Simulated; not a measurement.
# K2Te (Fm-3m): how far a G0W0 gap depends on its settings, part 2 of 2

Plane waves.

## Step 4: From LDA, 25 empty bands, 100 eV

File input.yaml:

```yaml
crystal:
  lattice:
    - [0.0, 4.0908710081, 4.0908710081]
    - [4.0908710081, 0.0, 4.0908710081]
    - [4.0908710081, 4.0908710081, 0.0]
  atoms:
    - { symbol: K, position: [0.25, 0.25, 0.25] }
    - { symbol: K, position: [0.75, 0.75, 0.75] }
    - { symbol: Te, position: [0.0, 0.0, 0.0] }
kpoints:
  mp_grid: { grid: [2, 2, 2] }
hamiltonian:
  xc: lda
scf:
  occupations: { method: fixed }
gw:
  n_empty_bands: 25
  ecut_chi: 100
  qp_bands: [v1, c1]
  qp_kpoints: band_edges
  screening: { model: contour_deformation }
```

Started as:

```sh
$ dft run input.yaml --threads 4 --pin off --max-ram 3686MiB --backend cpu --events-out ev --progress --plain --runs-dir out
```

Standard output:

```text
Warning: RAYON_NUM_THREADS=4 ignored (pool sized by the plan → 4); use --threads N
Engine: dft, x86_64-unknown-linux-gnu
Pseudopotentials: kind: paw
Pseudopotential: K, paw, valence charge 9, recommended cutoff 420 eV (normal), K.paw
Pseudopotential: Te, paw, valence charge 16, recommended cutoff 420 eV (normal), Te.paw
Functional definition: SPW92
  exchange = slater_x
  correlation = pw_c
Crystal: 3 atoms, lattice volume = 136.923 Å³
Basis set: ecut = 420 eV, 2685 PW (Γ)
Bands: 21, of which v1, the nominal top of the filled ones, is band 17 counted from 1 (16 counted from 0)
Symmetry: 48 space group operations
Space group: Fm-3m (ITA 225), of the structure as read, at distance tolerance 5.2e-5 Å
k-points: 3 of 8
Non-local potential: K, projectors of the file, l = 0: 3, l = 1: 2, l = 2: 2
Non-local potential: Te, projectors of the file, l = 0: 2, l = 1: 2, l = 2: 2, l = 3: 2
PAW form: soft (Blöchl's): semilocal exchange-correlation on the pseudo side does not see the compensation charge
PAW frozen core: K, regenerated for the run's functional, and the local potential with it (the file was generated under x = pbe(κ = 0.804, μ = 0.2195149727645171), c = pbe(β = 0.06672455060314922))
PAW frozen core: Te, regenerated for the run's functional, and the local potential with it (the file was generated under x = pbe(κ = 0.804, μ = 0.2195149727645171), c = pbe(β = 0.06672455060314922))
PAW one-centre angular grid: K, 110 points (default); XC on 64 Gauss nodes
PAW one-centre angular grid: Te, 590 points (default); XC on 64 Gauss nodes
Initial density: superposition of atomic densities (neutral atoms: chi_scale 0, normalization atom), corrected by the library's trained network
Initial wavefunctions: pseudopotential atomic-orbital guess
Functional: x = slater, c = lda
SCF iter   1: F=—  HF=-9822.636881 eV  |F-HF|=—  |Δ(HF+E_count)|=         —  Δρ=4.34e-3  dr2=1.41e-2  ethr=1.77e-3  ⟨swp⟩=5.0  Hψ=271  notcnv=0  defer=5
preconditioner: auto → none  [insulator: Δε(μ)=1.931 eV  Ē_g=13.239 eV  n_scr=14 (ndim 8)  ℏωp=14.2 eV  f_vac=0.195  ε∞_Penn≈2.1]
SCF iter   2: F=—  HF=-9822.632326 eV  |F-HF|=—  |Δ(HF+E_count)|=   4.55e-3  Δρ=1.89e-3  dr2=1.67e-3  ethr=4.16e-5  ⟨swp⟩=3.3  Hψ=113  notcnv=0  defer=5
SCF iter   3: F=—  HF=-9822.631885 eV  |F-HF|=—  |Δ(HF+E_count)|=   4.40e-4  Δρ=7.13e-4  dr2=3.06e-4  ethr=4.92e-6  ⟨swp⟩=2.0  Hψ=121  notcnv=0  defer=5
SCF iter   4: F=—  HF=-9822.631812 eV  |F-HF|=—  |Δ(HF+E_count)|=   7.37e-5  Δρ=8.58e-5  dr2=6.39e-6  ethr=9.00e-7  ⟨swp⟩=2.0  Hψ=75  notcnv=0  defer=4
iter 5 did not close the SCF: its close was put off for the readings that it lacked (scf_convergence_deferred on its scf_iter line)
SCF iter   5: F=-9822.631811 eV  HF=-9822.631811 eV  |F-HF|=1.25e-8  |Δ(HF+E_count)|=   4.35e-7  Δρ=8.11e-6  dr2=4.89e-8  ethr=1.88e-8  ⟨swp⟩=2.0  Hψ=71  notcnv=0  defer=1
SCF iter   6: F=-9822.631811 eV  HF=-9822.631811 eV  |F-HF|=1.12e-9  |Δ(HF+E_count)|=   2.61e-8  Δρ=3.14e-6  dr2=5.23e-9  ethr=1.44e-10  ⟨swp⟩=4.0  Hψ=262  notcnv=0
SCF 1 converged in 6 iterations: F = -9822.631811 eV  dr2 = 5.23e-9
NSCF: frozen V_eff on 3 k-points
G₀W₀ screening: q 1/3
G₀W₀ screening: q 2/3
G₀W₀ screening: q 3/3
G₀W₀ self-energy: k 1/3
G₀W₀ self-energy: k 2/3
G₀W₀ self-energy: k 3/3
NSCF: frozen V_eff on 1 k-points
NSCF: frozen V_eff on 1 k-points
SCF converged after 6 iterations
Free energy (F): -9822.631811 eV
Harris-Foulkes:  -9822.631811 eV  (|F-HF|=1.12e-9)
Internal energy: -9822.631811 eV  (E = F + TS)
E sigma→0 (E₀):  -9822.631811 eV
Fermi energy:    2.313467 eV
--- Per-component energies (eV) ---
  E_band       = -554.205165
  E_kinetic    = 689.253237
  E_local      = -3117.811284  (includes V_loc(G=0)·N_el)
  E_nonlocal   = -273.481663
  E_hartree    = 1512.245673
  E_xc         = -389.538236
  E_vxc        = -431.637590  (∫ρ·V_xc dr)
  E_paw        = -5996.194140  (= ΣΔE_a)
  E_vpaw       = -445.018019  (= ΣTr[D̂ρ^β])
  E_aug_tail   = -0.000192  (compensation charges beyond the density's cutoff)
  E_ewald      = -2248.298867
  E_core_change = 1.193661  (= ΣΔE_core)
  E_smearing   = -0.000000  (= −TS)
  E_closure    = 0.000000  (closes the sum)
  Σ components = -9822.631811   (vs F -9822.631811, Δ=0.00e0)
--- Band table (eV) ---
  k-point 0: bands = ["-31.7734", "-31.7734", "-31.7734", "-31.7694", "-31.7694", "-27.0169", "-26.9900", "-10.7600", "-10.7600", "-10.7600", "-10.6507", "-10.6507", "-10.6507", "-6.2851", "2.2574", "2.2574", "2.2574", "4.1929", "7.0904", "7.0904", "8.6016"]
  k-point 1: bands = ["-31.7734", "-31.7733", "-31.7733", "-31.7694", "-31.7694", "-27.0032", "-27.0031", "-10.7413", "-10.7146", "-10.7110", "-10.7110", "-10.7053", "-10.7053", "-6.1570", "1.5499", "2.3135", "2.3135", "5.9990", "6.7372", "7.0966", "7.0966"]
  k-point 2: bands = ["-31.7734", "-31.7733", "-31.7733", "-31.7694", "-31.7694", "-27.0076", "-26.9985", "-10.8367", "-10.7867", "-10.7867", "-10.6339", "-10.6339", "-10.6206", "-6.1193", "1.4846", "2.2867", "2.2867", "5.2293", "6.3606", "8.0690", "8.4404"]
--- G₀W₀: contour deformation, 6 samples at zero and on the imaginary axis and 1 off it, 8 q-points, 25 empty bands' worth ---
  eigenvalues of the whole cell's RPA ε∞ on this k-mesh (on a slab, of 1 + 4πα/V) = 4.9319, 4.9319, 4.9319; static W/v taken at q = 0 is 0.202763
  bands read: the sum over 42 bands ends inside a degenerate multiplet in 1 slot, whose members it reads at an even weight; the widest, k=0: bands 42 to 44 (counted from 1) at 1/3 each
  gw.qp_kpoints: band_edges: 3 of 3 stored k-points solved, in 1 pass; an edge of the gap read off the rows below is read off those points alone
    ik  band        ε_KS         Σx   Σc(E_QP)       V_xc       Z   E_QP_lin       E_QP  E_QP is
     0    17      2.2574   -14.6022     2.4202   -12.0905  0.7323     2.1656     2.1659  root
     0    18      4.1929    -3.6148    -2.9247    -7.4252  0.7695     5.1163     5.0786  root
     1    17      2.3135   -14.8607     2.4403   -12.3304  0.7324     2.2232     2.2235  root
     1    18      5.9990    -3.9135    -3.1162    -8.1278  0.7651     7.1650     7.0971  root
     2    17      2.2867   -14.9091     2.4425   -12.3435  0.7324     2.1630     2.1636  root
     2    18      5.2293    -2.5475    -2.8407    -6.1053  0.7669     5.9704     5.9464  root
```

It took 1.7 s on 4 threads of Intel Xeon 6975P-C (Granite Rapids), shared host; peak memory 0.36 GiB.

On its 2×2×2 mesh the gap goes from 1.88 eV (LDA) to 2.86 eV, a shift of +0.98 eV, with 25 empty bands and a screening cutoff of 100 eV. The renormalisation factors Z of the two edge bands lie between 0.73 and 0.77.

## Step 5: From PBE, 45 empty bands, 120 eV

input.yaml: that of step 4 with these lines changed.

```diff
@@ -12,3 +12,3 @@
 hamiltonian:
-  xc: lda
+  xc: pbe
 scf:
@@ -16,4 +16,4 @@
 gw:
-  n_empty_bands: 25
-  ecut_chi: 100
+  n_empty_bands: 45
+  ecut_chi: 120
   qp_bands: [v1, c1]
```

Started as:

```sh
$ dft run input.yaml --threads 4 --pin off --max-ram 3686MiB --backend cpu --events-out ev --progress --plain --runs-dir out
```

Standard output:

```text
Warning: RAYON_NUM_THREADS=4 ignored (pool sized by the plan → 4); use --threads N
[... 4 set-up lines as earlier in the session ...]
Functional definition: PBE
  parameter kappa = 0.804
  parameter beta = 0.06672455060314922
  exchange = pbe_x(kappa = kappa, mu = beta*pi^2/3)
  correlation = pbe_c(beta = beta)
Crystal: 3 atoms, lattice volume = 136.923 Å³
Basis set: ecut = 420 eV, 2685 PW (Γ)
Bands: 21, of which v1, the nominal top of the filled ones, is band 17 counted from 1 (16 counted from 0)
[... 2 set-up lines as earlier in the session ...]
k-points: 3 of 8
[... 7 set-up lines as earlier in the session ...]
Functional: x = pbe(κ = 0.804, μ = 0.2195149727645171), c = pbe(β = 0.06672455060314922)
SCF iter   1: F=—  HF=-10058.511292 eV  |F-HF|=—  |Δ(HF+E_count)|=         —  Δρ=1.30e-3  dr2=8.34e-3  ethr=1.77e-3  ⟨swp⟩=5.0  Hψ=254  notcnv=0  defer=4
preconditioner: auto → none  [insulator: Δε(μ)=2.204 eV  Ē_g=13.525 eV  n_scr=14 (ndim 8)  ℏωp=14.2 eV  f_vac=0.195  ε∞_Penn≈2.1]
SCF iter   2: F=—  HF=-10058.508646 eV  |F-HF|=—  |Δ(HF+E_count)|=   2.65e-3  Δρ=5.24e-4  dr2=5.27e-4  ethr=2.45e-5  ⟨swp⟩=3.0  Hψ=136  notcnv=0  defer=5
SCF iter   3: F=—  HF=-10058.508548 eV  |F-HF|=—  |Δ(HF+E_count)|=   9.85e-5  Δρ=1.90e-4  dr2=7.14e-5  ethr=1.55e-6  ⟨swp⟩=2.0  Hψ=121  notcnv=0  defer=5
SCF iter   4: F=—  HF=-10058.508619 eV  |F-HF|=—  |Δ(HF+E_count)|=   7.12e-5  Δρ=4.27e-5  dr2=2.67e-6  ethr=2.10e-7  ⟨swp⟩=2.0  Hψ=121  notcnv=0  defer=5
SCF iter   5: F=—  HF=-10058.508624 eV  |F-HF|=—  |Δ(HF+E_count)|=   5.68e-6  Δρ=8.93e-6  dr2=1.07e-7  ethr=7.85e-9  ⟨swp⟩=3.0  Hψ=122  notcnv=0  defer=5
SCF iter   6: F=-10058.508624 eV  HF=-10058.508624 eV  |F-HF|=1.24e-9  |Δ(HF+E_count)|=   5.38e-9  Δρ=2.40e-6  dr2=7.46e-9  ethr=2.94e-10  ⟨swp⟩=6.3  Hψ=238  notcnv=0
SCF 1 converged in 6 iterations: F = -10058.508624 eV  dr2 = 7.46e-9
NSCF: frozen V_eff on 3 k-points
G₀W₀ screening: q 1/3
G₀W₀ screening: q 2/3
G₀W₀ screening: q 3/3
G₀W₀ self-energy: k 1/3
G₀W₀ self-energy: k 2/3
G₀W₀ self-energy: k 3/3
NSCF: frozen V_eff on 1 k-points
NSCF: frozen V_eff on 1 k-points
SCF converged after 6 iterations
Free energy (F): -10058.508624 eV
Harris-Foulkes:  -10058.508624 eV  (|F-HF|=1.24e-9)
Internal energy: -10058.508624 eV  (E = F + TS)
E sigma→0 (E₀):  -10058.508624 eV
Fermi energy:    2.593125 eV
--- Per-component energies (eV) ---
  E_band       = -547.450262
  E_kinetic    = 689.582184
  E_local      = -3107.920916  (includes V_loc(G=0)·N_el)
  E_nonlocal   = -284.384588
  E_hartree    = 1514.606037
  E_xc         = -395.251676
  E_vxc        = -434.762906  (∫ρ·V_xc dr)
  E_paw        = -6226.840616  (= ΣΔE_a)
  E_vpaw       = -439.180066  (= ΣTr[D̂ρ^β])
  E_aug_tail   = -0.000182  (compensation charges beyond the density's cutoff)
  E_ewald      = -2248.298867
  E_smearing   = -0.000000  (= −TS)
  E_closure    = -0.000000  (closes the sum)
  Σ components = -10058.508624   (vs F -10058.508624, Δ=0.00e0)
--- Band table (eV) ---
  k-point 0: bands = ["-31.5250", "-31.5250", "-31.5250", "-31.5209", "-31.5209", "-27.0543", "-27.0294", "-10.5997", "-10.5997", "-10.5997", "-10.4970", "-10.4970", "-10.4970", "-5.8973", "2.5398", "2.5398", "2.5398", "4.7488", "7.5243", "7.5243", "9.0392"]
  k-point 1: bands = ["-31.5251", "-31.5250", "-31.5250", "-31.5209", "-31.5209", "-27.0416", "-27.0415", "-10.5811", "-10.5568", "-10.5537", "-10.5537", "-10.5482", "-10.5482", "-5.7727", "1.8750", "2.5931", "2.5931", "6.5185", "7.2401", "7.5390", "7.5390"]
  k-point 2: bands = ["-31.5251", "-31.5250", "-31.5250", "-31.5209", "-31.5209", "-27.0457", "-27.0372", "-10.6706", "-10.6248", "-10.6248", "-10.4811", "-10.4811", "-10.4686", "-5.7356", "1.8116", "2.5675", "2.5675", "5.7145", "6.8430", "8.5490", "8.9450"]
--- G₀W₀: contour deformation, 6 samples at zero and on the imaginary axis and 1 off it, 8 q-points, 45 empty bands' worth ---
  eigenvalues of the whole cell's RPA ε∞ on this k-mesh (on a slab, of 1 + 4πα/V) = 4.2157, 4.2157, 4.2157; static W/v taken at q = 0 is 0.237211
  gw.qp_kpoints: band_edges: 3 of 3 stored k-points solved, in 1 pass; an edge of the gap read off the rows below is read off those points alone
    ik  band        ε_KS         Σx   Σc(E_QP)       V_xc       Z   E_QP_lin       E_QP  E_QP is
     0    17      2.5398   -14.6083     2.2235   -11.8132  0.7418     1.9567     1.9685  root
     0    18      4.7488    -3.5531    -2.8764    -6.8650  0.7813     5.1905     5.1844  root
     1    17      2.5931   -14.8480     2.2380   -12.0385  0.7418     2.0099     2.0217  root
     1    18      6.5185    -3.8614    -3.0979    -7.6076  0.7752     7.1819     7.1667  root
     2    17      2.5675   -14.8925     2.2424   -12.0478  0.7418     1.9521     1.9652  root
     2    18      5.7145    -2.5427    -2.7928    -5.6517  0.7788     6.0340     6.0308  root
```

Run time: 2 s. Hardware: 4 threads of Intel Xeon 6975P-C (Granite Rapids), shared host; peak memory 0.42 GiB.

With 45 empty bands and 120 eV for the screening, the 2×2×2 mesh shows 2.16 eV for PBE and 3.16 eV for the quasiparticles (+1.00 eV). The renormalisation factors Z of the two edge bands lie between 0.74 and 0.78.

## Step 6: All runs side by side

This closing draws on all 2 parts.

```
start  potentials  frequencies  empty bands  cutoff (eV)   mesh  Kohn-Sham gap (eV)  G0W0 gap (eV)
HSE06         PAW         full          150          100  2×2×2                2.95           3.82
  LDA         PAW         full           60           80  2×2×2                1.88           2.96
  LDA         PAW         full           25          100  2×2×2                1.88           2.86
  PBE         PAW         full           45          120  2×2×2                2.16           3.16
```

Gaps are those on each run's own mesh.

Over the runs in the table the G0W0 gap on the mesh spans 2.86 to 3.82 eV, and the shift from the starting levels +0.87 to +1.09 eV; where more than one setting differs between two runs, no single one explains their difference. G0W0 values are finite-basis, finite-mesh values. Spin-orbit coupling is left out.
